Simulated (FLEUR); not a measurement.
# HfS (P-6m2) in FLEUR: single point with PBE

Aim: the single point of HfS with PBE.

All numbers are computed with FLEUR MaX-R8.1 (later development tree); they aren't measurements. Logs are shortened: lines on timing, memory, paths and dates and some standing lists are left out, and cuts for length are marked.

## Step 1: The crystal as given

It takes space group P-6m2 (No. 187, hexagonal). Conventional cell: a = 3.385 Å, b = 3.385 Å, c = 3.429 Å, α = 90.00°, β = 90.00°, γ = 120.00°. Hf (site symmetry -6m2) has 6 S at 2.60 Å as nearest neighbours. Around S (site symmetry -6m2) lie 6 Hf at 2.60 Å.

The cell comes from a database or a generator and needn't be the stable form of this composition.

## Step 2: Single point, PBE

inp.xml

```xml
<?xml version="1.0" encoding="UTF-8" standalone="no"?>
<fleurInput fleurInputVersion="0.39">
   <comment>
      HfS                                                                                                 
   </comment>
   <calculationSetup>
      <cutoffs Kmax="5.33" Gmax="16.5" GmaxXC="16.5" numbands="0"/>
      <scfLoop itmax="60" minDistance="0.00001" maxIterBroyd="15" imix="Anderson" alpha="0.05" precondParam="0.0" spinf="2.0" sdNocoIR="T"/>
      <coreElectrons ctail="T" frcor="F" kcrel="0" coretail_lmax="0"/>
      <xcFunctional name="pbe" relativisticCorrections="F"/>
      <magnetism jspins="1"/>
      <soc l_soc="F" theta="0.0" phi="0.0" spav="F"/>
      <expertModes spex="0" secvar="F"/>
      <geometryOptimization l_f="T" forcealpha="1.0" forcemix="BFGS" epsdisp="0.0005" epsforce="0.0002"/>
      <ldaU l_linMix="F" mixParam="0.05" spinf="1.0"/>
   </calculationSetup>
   <cell>
      <bzIntegration valenceElectrons="32.0" mode="hist" fermiSmearingEnergy="0.00183747">
         <kPointListSelection listName="default-1"/>
         <!-- k-points included here -->
         <xi:include xmlns:xi="http://www.w3.org/2001/XInclude" href="kpts.xml"> </xi:include>
      </bzIntegration>
      <!-- symmetry operations included here -->
      <xi:include xmlns:xi="http://www.w3.org/2001/XInclude" href="sym.xml"> </xi:include>
      <bulkLattice scale="1.0">
         <bravaisMatrix>
            <row-1>    6.3970933116663522     0.0000000000000000     0.0000000000000000</row-1>
            <row-2>   -3.1985466558331761     5.5400453181975848     0.0000000000000000</row-2>
            <row-3>    0.0000000000000000     0.0000000000000000     6.4803167810297602</row-3>
         </bravaisMatrix>
      </bulkLattice>
   </cell>
   <atomSpecies>
      <species name="Hafnium (Hf)" element="Hf" atomicNumber="72">
         <mtSphere radius="2.57" gridPoints="877" logIncrement="0.015"/>
         <atomicCutoffs lmax="11" lnonsphr="8"/>
         <electronConfig flipSpins="F">
            <coreConfig>(1s1/2) (2s1/2) (2p1/2) (2p3/2) (3s1/2) (3p1/2) (3p3/2) (4s1/2) (3d3/2) (3d5/2) (4p1/2) (4p3/2) (4d3/2) (4d5/2)</coreConfig>
            <valenceConfig>(5s1/2) (5p1/2) (5p3/2) (6s1/2) (4f5/2) (4f7/2) (5d3/2) (5d5/2)</valenceConfig>
            <stateOccupation state="(5d3/2)" spinUp="0.400000" spinDown="0.400000"/>
            <stateOccupation state="(5d5/2)" spinUp="0.600000" spinDown="0.600000"/>
         </electronConfig>
         <energyParameters s="6" p="6" d="5" f="4"/>
         <lo type="SCLO" l="0" n="5" eDeriv="0"/>
         <lo type="SCLO" l="1" n="5" eDeriv="0"/>
         <lo type="SCLO" l="2" n="5" eDeriv="2"/>
         <lo type="SCLO" l="3" n="4" eDeriv="2"/>
      </species>
      <species name="Sulfur (S)" element="S" atomicNumber="16">
         <mtSphere radius="1.84" gridPoints="629" logIncrement="0.018"/>
         <atomicCutoffs lmax="8" lnonsphr="6"/>
         <electronConfig flipSpins="F">
            <coreConfig>(1s1/2) (2s1/2) (2p1/2) (2p3/2)</coreConfig>
            <valenceConfig>(3s1/2) (3p1/2) (3p3/2)</valenceConfig>
            <stateOccupation state="(3p1/2)" spinUp="0.666667" spinDown="0.666667"/>
            <stateOccupation state="(3p3/2)" spinUp="1.333333" spinDown="1.333333"/>
         </electronConfig>
         <energyParameters s="3" p="3" d="3" f="4"/>
         <lo type="SCLO" l="0" n="3" eDeriv="2"/>
         <lo type="SCLO" l="1" n="3" eDeriv="2"/>
         <lo type="SCLO" l="2" n="3" eDeriv="2"/>
         <lo type="SCLO" l="3" n="4" eDeriv="2"/>
      </species>
   </atomSpecies>
   <atomGroups>
      <atomGroup species="Hafnium (Hf)">
         <relPos label="                   1">.0000000000 .0000000000 .0000000000</relPos>
         <force calculate="T" relaxXYZ="TTT"/>
      </atomGroup>
      <atomGroup species="Sulfur (S)">
         <relPos label="                   2">-1.000/3.000 1.000/3.000 1.000/2.000</relPos>
         <force calculate="T" relaxXYZ="TTT"/>
      </atomGroup>
   </atomGroups>
   <output dos="F" band="F" slice="F">
      <checks vchk="F" cdinf="F"/>
      <bandDOS minEnergy="-.5*Htr" maxEnergy="0.5*Htr" sigma="0.015" storeEVData="T"/>
      <vacuumDOS vacdos="F" integ="F" star="F" nstars="0" locx1="0.0" locy1="0.0" locx2="0.0" locy2="0.0" nstm="0" tworkf="0.0"/>
      <unfoldingBand unfoldBand="F" supercellX="1" supercellY="1" supercellZ="1"/>
      <plotting iplot="0" polar="F">
         <plot TwoD="T" vec1="  1.0  0.0  0.0" vec2="  0.0  1.0  0.0" vec3="  0.0  0.0  1.0" zero="  0.0  0.0  0.0" file="plot"/>
      </plotting>
      <chargeDensitySlicing numkpt="0" minEigenval="0.0" maxEigenval="0.0" nnne="0" pallst="F"/>
      <specialOutput eonly="F"/>
      <moessbauerParams electricFieldGradient="T" isomerShift="T" coreHyperfine="T" valenceHyperfine="T"/>
      <magneticCircularDichroism mcd="F" energyLo="-10.0" energyUp="0.0"/>
   </output>
  <!-- We include the file relax.xml here to enable relaxations (see documentation) -->
  <xi:include xmlns:xi="http://www.w3.org/2001/XInclude" href="relax.xml"> <xi:fallback/> </xi:include>
</fleurInput>
```

crystal.txt

```
HfS
&input cartesian=F /
3.3851959966  0.0000000000  0.0000000000
-1.6925979983  2.9316657298  0.0000000000
0.0000000000  0.0000000000  3.4292359600
1.8897261246
1.0 1.0 1.0

2
72 0.0000000000  0.0000000000  0.0000000000
16 0.6666666667  0.3333333333  0.5000000000

&kpt div1=9 div2=9 div3=8 gamma=T /
```

Potentials or basis: all-electron, FLAPW.

Command:

```bash
> inpgen -f crystal.txt -profile fastHighL
> # inp.xml edited to the form shown
> fleur_MPI
```

What it wrote:

```text
Welcome to FLEUR        (www.flapw.de)
      MaX-Release 8.1          (www.max-centre.eu)

 ========== k-point set info ==========
 Selected k-point list: default-1
 k-point list type: mesh
 9 x 9 x 8
 Number of k points: 60

 ------------Calculation Setup---------------------------
 Number of MPI-tasks      :            1
 Number of PE/node        :            1
 Number of OMP-threads    :            1
 Most efficient MPI parallelization for:
           1           2           3           4           5           6          10          12          15          20          30          60
 Additional eigenvalue parallelization possible
 Number of basis functions:          667
 Approximate size of matrices (H+S) per k-point:         0.013 GB
 --------------------------------------------------------
 Iteration:     1   Distance:       8.74647286 me/bohr^3
 Iteration:     2   Distance:       7.85608479 me/bohr^3
 Iteration:     3   Distance:       4.41674461 me/bohr^3
 Iteration:     4   Distance:       1.56341150 me/bohr^3
 Iteration:     5   Distance:       1.20002996 me/bohr^3
 Iteration:     6   Distance:       0.30472255 me/bohr^3
 Iteration:     7   Distance:       0.18249347 me/bohr^3
 Iteration:     8   Distance:       0.05168138 me/bohr^3
 Iteration:     9   Distance:       0.01125431 me/bohr^3
 Iteration:    10   Distance:       0.00755004 me/bohr^3
 Iteration:    11   Distance:       0.00114190 me/bohr^3
 Iteration:    12   Distance:       0.00066903 me/bohr^3
 Iteration:    13   Distance:       0.00013432 me/bohr^3
 Iteration:    14   Distance:       0.00002338 me/bohr^3
 Iteration:    15   Distance:       0.00001917 me/bohr^3
 Iteration:    16   Distance:       0.00001687 me/bohr^3
 Iteration:    17   Distance:       0.00001102 me/bohr^3
 Iteration:    18   Distance:       0.00000269 me/bohr^3

 ********************************************************************
 Run finished successfully
 Stop message:
   Structural relaxation: Done
 ********************************************************************
```

Run time: 6.7 min. Hardware: 1 thread of Arm Neoverse V1, shared host; peak memory 0.09 GiB.

Results:

```yaml
Free_energy: -421698.7637 eV
Band_gap_on_the_k_mesh: none (metal or under the smearing width)
Valence_electrons_inside_the_program's_atomic_spheres: Hf 23.95; S 3.43 (radii Hf 2.57, S 1.84 bohr)
```

Core levels (eV from the Fermi level):
```
atom                                                                                                                                                                                                          levels
1 Hf  1s1/2 -65197.6, 2s1/2 -11139.4, 2p1/2 -10637.8, 2p3/2 -9445.8, 3s1/2 -2534.9, 3p1/2 -2312.7, 3p3/2 -2057.3, 4s1/2 -507.4, 3d3/2 -1681.7, 3d5/2 -1626.0, 4p1/2 -416.4, 4p3/2 -357.9, 4d3/2 -208.5, 4d5/2 -197.8
 2 S                                                                                                                                                         1s1/2 -2401.2, 2s1/2 -207.4, 2p1/2 -153.0, 2p3/2 -151.7
```

Spin-orbit coupling is left out, which matters for the levels of Hf.
